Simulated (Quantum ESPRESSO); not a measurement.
# TiO (P-6m2) in Quantum ESPRESSO: settings compared

One crystal, TiO, is run at these levels: LDA, r2SCAN; tasks: band structure.

Program: Quantum ESPRESSO 7.5. These are calculated values, not measurements. Logs are shortened: lines on timing, memory, paths and dates and some standing lists are left out, and cuts for length are marked.

## 1. Starting point

The structure is hexagonal, space group P-6m2 (No. 187). The conventional cell has a = 3.031 Å, b = 3.031 Å, c = 3.238 Å, α = 90.00°, β = 90.00°, γ = 120.00°. Ti (site symmetry -6m2) has 6 O at 2.38 Å as nearest neighbours. O (site symmetry -6m2) is surrounded by 6 Ti at 2.38 Å.

## 2. Band structure, LDA

File pw.in:

```
&CONTROL
  calculation = 'scf'
  prefix = 'pwscf'
  outdir = './tmp'
  pseudo_dir = './pseudo'
  tprnfor = .true.
  tstress = .true.
  disk_io = 'low'
/
&SYSTEM
  ibrav = 0
  celldm(1) = 8
  nat = 2
  ntyp = 2
  ecutwfc = 45
  ecutrho = 360
  nbnd = 15
  occupations = 'smearing'
  smearing = 'fd'
  degauss = 0.00367493
/
&ELECTRONS
  conv_thr = 4d-10
  electron_maxstep = 120
  mixing_beta = 0.5
/
ATOMIC_SPECIES
Ti    47.8670 ti_lda_v1.4.uspp.F.UPF
O     15.9990 o_lda_v1.2.uspp.F.UPF
CELL_PARAMETERS alat
  0.7159699854676   0.0000000000000   0.0000000000000
 -0.3579849927338   0.6200481957690   0.0000000000000
  0.0000000000000   0.0000000000000   0.7647957842126
ATOMIC_POSITIONS crystal
Ti     0.6666666667    0.3333333333    0.0000000000
O      0.0000000000    0.0000000000    0.5000000000
K_POINTS automatic
10 10 8 0 0 0
```

File bands.in:

```
&CONTROL
  calculation = 'bands'
  prefix = 'pwscf'
  outdir = './tmp'
  pseudo_dir = './pseudo'
  disk_io = 'low'
  verbosity = 'high'
/
&SYSTEM
  ibrav = 0
  celldm(1) = 8
  nat = 2
  ntyp = 2
  ecutwfc = 45
  ecutrho = 360
  nbnd = 15
  occupations = 'smearing'
  smearing = 'fd'
  degauss = 0.00367493
/
&ELECTRONS
  conv_thr = 1d-08
  electron_maxstep = 120
  mixing_beta = 0.5
  diago_full_acc = .true.
  startingwfc = 'random'
/
ATOMIC_SPECIES
Ti    47.8670 ti_lda_v1.4.uspp.F.UPF
O     15.9990 o_lda_v1.2.uspp.F.UPF
CELL_PARAMETERS alat
  0.7159699854676   0.0000000000000   0.0000000000000
 -0.3579849927338   0.6200481957690   0.0000000000000
  0.0000000000000   0.0000000000000   0.7647957842126
ATOMIC_POSITIONS crystal
Ti     0.6666666667    0.3333333333    0.0000000000
O      0.0000000000    0.0000000000    0.5000000000
K_POINTS crystal
60
 0.0000000000  0.0000000000  0.0000000000 1
 0.0714285714  0.0000000000  0.0000000000 1
 0.1428571429  0.0000000000  0.0000000000 1
 0.2142857143  0.0000000000  0.0000000000 1
 0.2857142857  0.0000000000  0.0000000000 1
 0.3571428571  0.0000000000  0.0000000000 1
 0.4285714286  0.0000000000  0.0000000000 1
 0.5000000000  0.0000000000  0.0000000000 1
 0.4444444444  0.1111111111  0.0000000000 1
 0.3888888889  0.2222222222  0.0000000000 1
 0.3333333333  0.3333333333  0.0000000000 1
 0.2916666667  0.2916666667  0.0000000000 1
 0.2500000000  0.2500000000  0.0000000000 1
 0.2083333333  0.2083333333  0.0000000000 1
 0.1666666667  0.1666666667  0.0000000000 1
 0.1250000000  0.1250000000  0.0000000000 1
 0.0833333333  0.0833333333  0.0000000000 1
 0.0416666667  0.0416666667  0.0000000000 1
 0.0000000000  0.0000000000  0.0000000000 1
 0.0000000000  0.0000000000  0.0833333333 1
 0.0000000000  0.0000000000  0.1666666667 1
 0.0000000000  0.0000000000  0.2500000000 1
 0.0000000000  0.0000000000  0.3333333333 1
 0.0000000000  0.0000000000  0.4166666667 1
 0.0000000000  0.0000000000  0.5000000000 1
 0.0714285714  0.0000000000  0.5000000000 1
 0.1428571429  0.0000000000  0.5000000000 1
 0.2142857143  0.0000000000  0.5000000000 1
 0.2857142857  0.0000000000  0.5000000000 1
 0.3571428571  0.0000000000  0.5000000000 1
 0.4285714286  0.0000000000  0.5000000000 1
 0.5000000000  0.0000000000  0.5000000000 1
 0.4583333333  0.0833333333  0.5000000000 1
 0.4166666667  0.1666666667  0.5000000000 1
 0.3750000000  0.2500000000  0.5000000000 1
 0.3333333333  0.3333333333  0.5000000000 1
 0.2962962963  0.2962962963  0.5000000000 1
 0.2592592593  0.2592592593  0.5000000000 1
 0.2222222222  0.2222222222  0.5000000000 1
 0.1851851852  0.1851851852  0.5000000000 1
 0.1481481481  0.1481481481  0.5000000000 1
 0.1111111111  0.1111111111  0.5000000000 1
 0.0740740741  0.0740740741  0.5000000000 1
 0.0370370370  0.0370370370  0.5000000000 1
 0.0000000000  0.0000000000  0.5000000000 1
 0.5000000000  0.0000000000  0.5000000000 1
 0.5000000000  0.0000000000  0.4166666667 1
 0.5000000000  0.0000000000  0.3333333333 1
 0.5000000000  0.0000000000  0.2500000000 1
 0.5000000000  0.0000000000  0.1666666667 1
 0.5000000000  0.0000000000  0.0833333333 1
 0.5000000000  0.0000000000  0.0000000000 1
 0.3333333333  0.3333333333  0.0000000000 1
 0.3333333333  0.3333333333  0.0714285714 1
 0.3333333333  0.3333333333  0.1428571429 1
 0.3333333333  0.3333333333  0.2142857143 1
 0.3333333333  0.3333333333  0.2857142857 1
 0.3333333333  0.3333333333  0.3571428571 1
 0.3333333333  0.3333333333  0.4285714286 1
 0.3333333333  0.3333333333  0.5000000000 1
```

Potentials or basis: GBRV 1.5 LDA.

Run with:

```console
> OMP_NUM_THREADS=1 mpirun -n 2 pw.x -nk 2 -in pw.in > pw.out
> OMP_NUM_THREADS=1 mpirun -n 2 pw.x -nk 2 -in bands.in > bands.out
```

pw.out:

```text
This program is part of the open-source Quantum ESPRESSO suite
     for quantum simulation of materials; please cite
[... 13 lines left out ...]
     --------------------
     sticks:   dense  smooth     PW     G-vecs:    dense   smooth      PW
     Sum         817     421    121                20065     7071    1251

     Using Slab Decomposition

     bravais-lattice index     =            0
     lattice parameter (alat)  =       8.0000  a.u.
     unit-cell volume          =     173.8344 (a.u.)^3
     number of atoms/cell      =            2
     number of atomic types    =            2
     number of electrons       =        18.00
     number of Kohn-Sham states=           15
     kinetic-energy cutoff     =      45.0000  Ry
     charge density cutoff     =     360.0000  Ry
     scf convergence threshold =      4.0E-10
     mixing beta               =       0.5000
     number of iterations used =            8  plain     mixing
     Exchange-correlation= SLA  PZ   NOGX NOGC
                           (   1   1   0   0   0   0   0)

     celldm(1)=   8.000000  celldm(2)=   0.000000  celldm(3)=   0.000000
     celldm(4)=   0.000000  celldm(5)=   0.000000  celldm(6)=   0.000000

     crystal axes: (cart. coord. in units of alat)
               a(1) = (   0.715970   0.000000   0.000000 )
               a(2) = (  -0.357985   0.620048   0.000000 )
               a(3) = (   0.000000   0.000000   0.764796 )

     reciprocal axes: (cart. coord. in units 2 pi/alat)
               b(1) = (  1.396707  0.806389 -0.000000 )
               b(2) = (  0.000000  1.612778  0.000000 )
               b(3) = (  0.000000 -0.000000  1.307539 )

     PseudoPot. # 1 for Ti read from file:
     ti_lda_v1.4.uspp.F.UPF
     Pseudo is Ultrasoft + core correction, Zval = 12.0
     Generated by new atomic code, or converted to UPF format
     Using radial grid of  851 points,  6 beta functions with:
                l(1) =   0
                l(2) =   0
                l(3) =   1
                l(4) =   1
                l(5) =   2
                l(6) =   2
     Q(r) pseudized with  6 coefficients,  rinner =    1.000   1.000   1.000
                                                       1.000   1.000

     PseudoPot. # 2 for O  read from file:
     o_lda_v1.2.uspp.F.UPF
     Pseudo is Ultrasoft + core correction, Zval =  6.0
     Generated by new atomic code, or converted to UPF format
     Using radial grid of  737 points,  5 beta functions with:
                l(1) =   0
                l(2) =   0
                l(3) =   1
                l(4) =   1
                l(5) =   2
     Q(r) pseudized with  8 coefficients,  rinner =    0.900   0.900   0.900
                                                       0.900   0.900

     atomic species   valence    mass     pseudopotential
     Ti               12.00    47.86700     Ti( 1.00)
     O                 6.00    15.99900     O ( 1.00)

     12 Sym. Ops. (no inversion) found

   Cartesian axes

     site n.     atom                  positions (alat units)
         1        Ti     tau(   1) = (   0.3579850   0.2066827   0.0000000  )
         2        O      tau(   2) = (   0.0000000   0.0000000   0.3823979  )

     number of k points=    70  Fermi-Dirac smearing, width (Ry)=  0.0037
                       cart. coord. in units 2pi/alat
        k(    1) = (   0.0000000   0.0000000   0.0000000), wk =   0.0025000
        k(    2) = (   0.0000000   0.0000000   0.1634423), wk =   0.0050000
        k(    3) = (   0.0000000   0.0000000   0.3268846), wk =   0.0050000
        k(    4) = (   0.0000000   0.0000000   0.4903270), wk =   0.0050000
        k(    5) = (   0.0000000   0.0000000  -0.6537693), wk =   0.0025000
        k(    6) = (   0.0000000   0.1612778   0.0000000), wk =   0.0150000
[... 62 lines left out ...]
        k(   69) = (   0.4190120   0.7257500   0.4903270), wk =   0.0300000
        k(   70) = (   0.4190120   0.7257500  -0.6537693), wk =   0.0150000

     Dense  grid:    20065 G-vectors     FFT dimensions: (  36,  36,  40)

     Smooth grid:     7071 G-vectors     FFT dimensions: (  25,  25,  27)

     Check: negative core charge=   -0.000013

     Initial potential from superposition of free atoms

     starting charge      17.0000, renormalised to      18.0000

     negative rho (up, down):  6.396E-04 0.000E+00
     Starting wfcs are   14 randomized atomic wfcs +    1 random wfcs

     Self-consistent Calculation

     iteration #  1     ecut=    45.00 Ry     beta= 0.50
     Davidson diagonalization with overlap
     ethr =  1.00E-02,  avg # of iterations =  3.8

     negative rho (up, down):  6.107E-04 0.000E+00

     total energy              =    -151.61252765 Ry
     estimated scf accuracy    <       0.22594047 Ry

     iteration #  2     ecut=    45.00 Ry     beta= 0.50
     Davidson diagonalization with overlap
     ethr =  1.26E-03,  avg # of iterations =  2.0
[... 60 lines left out ...]
     iteration #  9     ecut=    45.00 Ry     beta= 0.50
     Davidson diagonalization with overlap
     ethr =  3.24E-11,  avg # of iterations =  2.0

     negative rho (up, down):  4.294E-04 0.000E+00

     End of self-consistent calculation

          k = 0.0000 0.0000 0.0000 (   889 PWs)   bands (ev):

   -45.9373 -22.5330 -22.2030 -22.2030  -7.8614   7.0007   7.6279   7.6279
     9.1343  12.0406  12.4643  12.4643  12.8696  12.8696  23.8027

          k = 0.0000 0.0000 0.1634 (   889 PWs)   bands (ev):

   -45.9355 -22.5578 -22.2014 -22.2014  -7.7867   6.3037   7.6621   7.6621
     9.7272  12.1918  12.1918  12.4461  13.0241  13.0241  22.9675
[... 108 lines left out ...]
   -45.8811 -22.6018 -22.5101 -22.2665  -7.0802   5.2404   5.7714   7.0525
    10.5494  12.3199  13.1864  13.2584  13.6952  17.1943  20.7986

          k = 0.0000 0.6451-0.6538 (   888 PWs)   bands (ev):

   -45.8794 -22.6212 -22.5057 -22.2644  -7.0690   5.3075   5.6577   6.9673
    10.6302  12.3824  13.1588  13.3594  13.7420  17.3898  20.9570

          k = 0.0000-0.8064 0.0000 (   880 PWs)   bands (ev):

   -45.8860 -22.5711 -22.4816 -22.2862  -7.0675   4.6707   6.4211   7.6101
     9.8381  12.5219  12.9454  13.2598  13.6340  15.8834  19.8801

          k = 0.0000-0.8064 0.1634 (   890 PWs)   bands (ev):

   -45.8843 -22.5664 -22.5009 -22.2841  -7.0628   4.7388   6.3105   7.4881
     9.9899  12.5553  12.7002  13.4773  13.6499  16.2643  19.8241

          k = 0.0000-0.8064 0.3269 (   898 PWs)   bands (ev):

   -45.8803 -22.5554 -22.5468 -22.2791  -7.0523   4.9125   6.0509   7.2202
    10.3068  12.2747  13.1085  13.5103  13.6916  16.9925  19.8441

          k = 0.0000-0.8064 0.4903 (   890 PWs)   bands (ev):

   -45.8763 -22.5938 -22.5429 -22.2741  -7.0426   5.1447   5.7392   6.9811
    10.5755  12.3202  13.4054  13.4814  13.7525  17.4109  20.3393

          k = 0.0000-0.8064-0.6538 (   892 PWs)   bands (ev):

   -45.8746 -22.6128 -22.5381 -22.2720  -7.0389   5.3982   5.4513   6.8887
    10.6874  12.3910  13.3479  13.6046  13.8065  17.4916  21.3011

          k = 0.1397 0.2419 0.0000 (   880 PWs)   bands (ev):

   -45.9236 -22.5192 -22.3012 -22.2281  -7.6576   6.5849   6.8260   7.6084
     9.6623  12.0093  12.7311  12.7402  13.0631  13.2522  23.6796

          k = 0.1397 0.2419 0.1634 (   881 PWs)   bands (ev):
[... 186 lines left out ...]
   -45.8709 -22.5851 -22.4667 -22.3981  -6.9972   5.4056   5.6397   6.4390
    11.1082  12.4975  13.0154  13.5483  13.6626  18.4001  20.3901

          k = 0.4190 0.7258-0.6538 (   878 PWs)   bands (ev):

   -45.8693 -22.6036 -22.4626 -22.3950  -6.9993   5.3376   5.5244   6.5813
    11.1215  12.5035  13.1386  13.6568  13.8463  18.2408  20.4212

     the Fermi energy is    11.4479 ev

!    total energy              =    -151.67010790 Ry
     estimated scf accuracy    <          1.8E-10 Ry
     smearing contrib. (-TS)   =      -0.00007768 Ry
     internal energy E=F+TS    =    -151.67003022 Ry

     The total energy is F=E-TS. E is the sum of the following terms:
     one-electron contribution =     -46.90450321 Ry
     hartree contribution      =      30.90408721 Ry
     xc contribution           =     -24.82114104 Ry
     ewald contribution        =    -110.84847317 Ry

     convergence has been achieved in   9 iterations

     negative rho (up, down):  4.294E-04 0.000E+00

     Forces acting on atoms (cartesian axes, Ry/au):

     atom    1 type  1   force =     0.00000000    0.00000000    0.00000000
     atom    2 type  2   force =     0.00000000    0.00000000    0.00000000

     Total force =     0.000000     Total SCF correction =     0.000000

     Computing stress (Cartesian axis) and pressure

     negative rho (up, down):  4.294E-04 0.000E+00
          total   stress  (Ry/bohr**3)                   (kbar)     P=     -450.11
  -0.00257908   0.00000000   0.00000000         -379.40        0.00        0.00
   0.00000000  -0.00257908   0.00000000            0.00     -379.40        0.00
  -0.00000000   0.00000000  -0.00402124           -0.00        0.00     -591.55

=------------------------------------------------------------------------------=
   JOB DONE.
=------------------------------------------------------------------------------=
```

Wall time 13 s (2 MPI ranks of Intel Xeon Platinum 8259CL at 2.50GHz (Skylake/Cascade Lake), shared host); peak memory 0.18 GiB.

Results:

| Property | Result |
| --- | --- |
| Free energy | -2063.5769 eV |
| Pressure | -45.0 GPa |
| Band gap on the k mesh | none (metal or under the smearing width) |

Stress tensor (GPa, compression positive):
```
-37.94   0.00   0.00
  0.00 -37.94   0.00
  0.00   0.00 -59.15
```

Levels at the corners of the path, in eV from the Fermi level:
```tsv
point	band 6	band 7	band 8	band 9	band 10	band 11	band 12	band 13
Γ	-4.45	-3.82	-3.82	-2.31	0.59	1.02	1.02	1.42
M	-6.78	-5.03	-3.84	-1.61	1.07	1.50	1.81	2.19
K	-5.96	-5.47	-5.01	0.00	0.27	0.59	0.99	2.54
Γ	-4.45	-3.82	-3.82	-2.31	0.59	1.02	1.02	1.42
A	-7.34	-3.60	-3.60	0.09	0.10	0.10	1.52	1.52
L	-6.05	-6.00	-4.56	-0.76	0.94	1.90	2.16	2.36
H	-6.14	-5.91	-4.89	-0.27	1.06	1.73	2.19	2.41
A	-7.34	-3.60	-3.60	0.09	0.10	0.10	1.52	1.52
L	-6.05	-6.00	-4.56	-0.76	0.94	1.90	2.16	2.36
M	-6.78	-5.03	-3.84	-1.61	1.07	1.50	1.81	2.19
K	-5.96	-5.47	-5.01	0.00	0.27	0.59	0.99	2.54
H	-6.14	-5.91	-4.89	-0.27	1.06	1.73	2.19	2.41
```

Caveat: the pressure on the cell as given is tens of GPa; semilocal functionals often make such compounds metallic where correlation or magnetic order opens a gap, which also shifts bond lengths.

(Continued in part 2 of 2.)
